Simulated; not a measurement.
Input of a run:

The input input.yaml:

```yaml
crystal:
  lattice:
    - [0.0, 2.648456, 2.648456]
    - [2.648456, 0.0, 2.648456]
    - [2.648456, 2.648456, 0.0]
  atoms:
    - { symbol: As, position: [0.0, 0.0, 0.0] }
    - { symbol: Al, position: [0.5, 0.5, 0.5] }
hamiltonian:
  xc: pbe
  pseudopotentials: { kind: paw }
kpoints:
  mp_grid: { grid: [9, 9, 9] }
scf:
  occupations: { method: gaussian, width: 0.014 }
output:
  forces: true
  stress: true
  eigenvalues: true
  write_density: true
  write_potential: true
  elf: true
  volumetric_format: npy
```

Potentials or basis: built-in PAW.

Run with:

```sh
$ dft run input.yaml --threads 2 --pin off --max-ram 5632MiB --backend cpu --events-out ev --progress --plain --runs-dir out
```

Question: Estimate the band gap on the k mesh.

Answer: None (metal or under the smearing width).

Question: Predict the pressure.

Answer: 0.0 GPa.

Time and hardware: the PBE single point behind this (2 atoms in its input) took 0.86 s (wall time) on 2 threads of Arm Neoverse V2, with a peak memory of 0.29 GiB. The host was shared, and the program was a development build.
